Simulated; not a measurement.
Crystal: TiNi.

```xyz
2
Lattice="2.9881 0.0000 0.0000 0.0000 2.9881 0.0000 0.0000 0.0000 2.9881" Properties=species:S:1:pos:R:3 pbc="T T T"
Ni    0.0000    0.0000    0.0000
Ti    1.4940    1.4940    1.4940
```

The cell comes from a database or a generator and needn't be the stable form of this composition.

```yaml
Program: an electronic-structure code
Task: relaxation of cell and atoms
Functional: BLYP
Potentials_or_basis: all-electron LAPW, scalar-relativistic
Basis_error_allowed: 0.001 eV/atom
k_mesh: 9 × 9 × 9
Occupations: fermi-dirac, width 0.05 eV
Spin: collinear spin, ferromagnetic start
Starting_moments: "[1.0, 1.0] μB"
```

At the start: volume 13.34 Å³/atom.

**Question.** How do energy, volume and symmetry change on relaxing?

**Answer.** Over 4 steps the energy falls by 21.4 meV/atom and the volume is 14.11 Å³/atom (+5.8 %); space group Pm-3m (No. 221, to 0.05 Å); moment 0.00 μB per cell.

Step by step:
```
step  energy change (eV)  largest force (eV/Å)  volume (Å³)
   1              0.0000                0.0000        26.68
   2             -0.0427                0.0000        28.15
   3             -0.0428                0.0000        28.23
   4             -0.0428                0.0000        28.23
```

Final structure:
```yaml
crystal:
  lattice:
    - [3.04477, 0.00000, 0.00000]
    - [0.00000, 3.04477, 0.00000]
    - [0.00000, 0.00000, 3.04477]
  atoms:
    - { symbol: Ni, position: [0.00000, 0.00000, 0.00000] }
    - { symbol: Ti, position: [0.50000, 0.50000, 0.50000] }
```

Caveat: the starting moments weren't kept.

The BLYP cell relaxation behind this (2 atoms in its input) needed 54 s of wall time on 2 threads of Arm Neoverse N1, with a peak memory of 0.43 GiB. Launch command: `dft run input.yaml --threads 2 --pin off --max-ram 6144MiB --backend cpu --events-out ev --progress --plain --runs-dir out`. The host was shared, and the program was a development build.
